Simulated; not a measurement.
The following input was run with an electronic-structure code.

```yaml
crystal:
  lattice:
    - [4.3446338599, 0.0, 0.0]
    - [-2.17231693, 3.7625632928, 0.0]
    - [0.0, 0.0, 6.5317763]
  atoms:
    - { symbol: Ge, position: [0.0, 0.0, 0.0] }
    - { symbol: I, position: [0.3333333333, 0.6666666667, 0.2554112439] }
    - { symbol: I, position: [0.6666666667, 0.3333333333, 0.7445887561] }
basis:
  ecutwfc: 420
kpoints:
  mp_grid: { grid: [9, 9, 4] }
hamiltonian:
  xc: pbesol
scf:
  occupations: { method: gaussian, width: 0.02 }
output:
  forces: true
  stress: true
  eigenvalues: true
```

It can be run as
```bash
dft run input.yaml --threads 1 --pin off --backend cpu --events-out ev --progress --plain --runs-dir out  # memory cap (--max-ram) not shown
```

All numbers below come from DFT PBEsol, scalar-relativistic, plane waves, PAW.

Abridged output (final results; tables in files aren't shown):

```
SCF 1 converged in 7 iterations: F = -19119.038607 eV  dr2 = 1.21e-8
SCF converged after 7 iterations
Free energy (F): -19119.038607 eV
Harris-Foulkes:  -19119.038607 eV  (|F-HF|=1.56e-8)
Internal energy: -19119.038607 eV  (E = F + TS)
E sigma→0 (E₀):  -19119.038607 eV
Fermi energy:    6.414185 eV
--- Per-component energies (eV) ---
  E_band       = -944.971829
  E_kinetic    = 485.802962
  E_local      = -6664.429685  (includes V_loc(G=0)·N_el)
  E_nonlocal   = 235.311423
  E_hartree    = 3225.094899
  E_xc         = -327.939759
  E_vxc        = -319.469824  (∫ρ·V_xc dr)
  E_paw        = -11444.120843  (= ΣΔE_a)
  E_vpaw       = -1132.376623  (= ΣTr[D̂ρ^β])
  E_aug_tail   = 0.000290  (compensation charges beyond the density's cutoff)
  E_ewald      = -4630.500114
  E_core_change = 1.742220  (= ΣΔE_core)
  E_smearing   =  0.000000  (= −TS)
--- Forces (eV/Å), atoms counted from 1 ---
  atom   1  Ge     0.00000000     0.00000000     0.00000000
  atom   2  I      0.00000000     0.00000000    -0.06877537
  atom   3  I      0.00000000     0.00000000     0.06877537
--- Stress (GPa, compression-positive) ---
       -1.483506       0.000000       0.000000
        0.000000      -1.483506       0.000000
        0.000000       0.000000       0.177250
  P = ⅓ Tr σ = -0.9299 GPa (-9.299 kbar)
--- Band table (eV; the first three rows and the last of 43) ---
  k-point 0: bands = ["-38.6853", "-38.6853", "-38.6853", "-38.6853", "-38.6759", "-38.6759", "-38.6751", "-38.6751", "-38.6719", "-38.6718", "-18.6599", "-18.6599", "-18.6590", "-18.6556", "-18.6556", "-7.2796", "-6.2431", "-1.1922", "4.1526", "4.2668", "4.2668", "4.3430", "4.3430", "4.9713", "7.4539", "8.2074", "8.2074", "12.0639"]
  k-point 1: bands = ["-38.6853", "-38.6853", "-38.6853", "-38.6853", "-38.6758", "-38.6758", "-38.6753", "-38.6753", "-38.6719", "-38.6718", "-18.6599", "-18.6599", "-18.6590", "-18.6556", "-18.6556", "-7.1924", "-6.3839", "-1.0150", "3.7455", "4.1803", "4.1803", "4.4635", "4.4635", "5.2440", "7.3201", "8.0758", "8.0758", "12.0963"]
  k-point 2: bands = ["-38.6853", "-38.6853", "-38.6853", "-38.6853", "-38.6756", "-38.6756", "-38.6755", "-38.6755", "-38.6719", "-38.6719", "-18.6599", "-18.6599", "-18.6590", "-18.6556", "-18.6556", "-7.0645", "-6.5628", "-0.8268", "3.4189", "4.1400", "4.1400", "4.5394", "4.5394", "5.4306", "7.1939", "7.9500", "7.9500", "11.9149"]
  k-point 42: bands = ["-38.6851", "-38.6851", "-38.6850", "-38.6850", "-38.6757", "-38.6757", "-38.6757", "-38.6756", "-38.6716", "-38.6716", "-18.6611", "-18.6611", "-18.6577", "-18.6548", "-18.6548", "-6.2270", "-6.2270", "-2.0525", "1.8568", "1.8568", "2.3114", "4.7128", "4.7128", "5.6343", "8.6846", "8.6846", "9.2123", "12.6522"]
```

The calculation finished and met its thresholds.

  The cell holds layers, and where no dispersion correction was added their binding is poorly described.

Run time: the PBEsol single point behind this (3 atoms in its input) took 7.2 s of wall time on one thread (processor not recorded). The program was a development build.
